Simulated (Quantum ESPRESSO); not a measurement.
Crystal: AlAs.

```xyz
2
Lattice="0.0000 2.8304 2.8304 2.8304 0.0000 2.8304 2.8304 2.8304 0.0000" Properties=species:S:1:pos:R:3 pbc="T T T"
As    4.2456    4.2456    4.2456
Al    0.0000    0.0000    0.0000
```

| Quantity | Value |
| --- | --- |
| Program | Quantum ESPRESSO 7.5 |
| Task | phonons |
| Functional | PBE |
| Dispersion | D3(BJ) |
| Potentials or basis | PseudoDojo 0.4.1 SR PBE standard |
| Cutoff | 1143 eV |
| Density cutoff | 4572 eV |
| k mesh | 6 × 6 × 6, shifted |
| Occupations | fermi-dirac, width 0.05 eV |
| Spin | no spin polarisation |
| Mixing beta | 0.5 |
| Most SCF iterations | 120 |
| SCF threshold | 4e-10 Ry |

The cell and the atoms were relaxed first, to 22.72 Å³/atom (a = 4.005 Å, b = 4.005 Å, c = 4.005 Å, α = 60.00°, β = 60.00°, γ = 60.00°), and the response was taken there.

The first run showed a gap, so the response started from a second, tighter run with fixed occupations.

**Question.** Which optical modes does the crystal have at the zone centre, and which show in infrared and Raman spectra?

**Answer.** The optical modes are T2. Infrared active: T2. Raman active: T2.

Optical modes at Γ, degenerate ones joined, polar ones without the macroscopic field:
| cm⁻¹ | components | symmetry | active in | IR intensity, summed ((D/Å)²/amu) |
| --- | --- | --- | --- | --- |
| 360 | 3 | T2 | IR and Raman | 15.62 |

Zone-centre frequencies without and with the macroscopic field along z (cm⁻¹):
|  | optical modes in rising order |
| --- | --- |
| without | 360 360 360 |
| with the field | 360 360 395 |

Born effective charge tensors (e):
atom 1, As
```
-2.12  0.00  0.00
 0.00 -2.12  0.00
 0.00  0.00 -2.12
```
atom 2, Al
```
2.11 0.00 0.00
0.00 2.11 0.00
0.00 0.00 2.11
```

Timing: the Quantum ESPRESSO run behind this needed 8.8 min of wall time on one thread of Intel Xeon Platinum 8488C (Sapphire Rapids). The host was shared, so the time is rough.
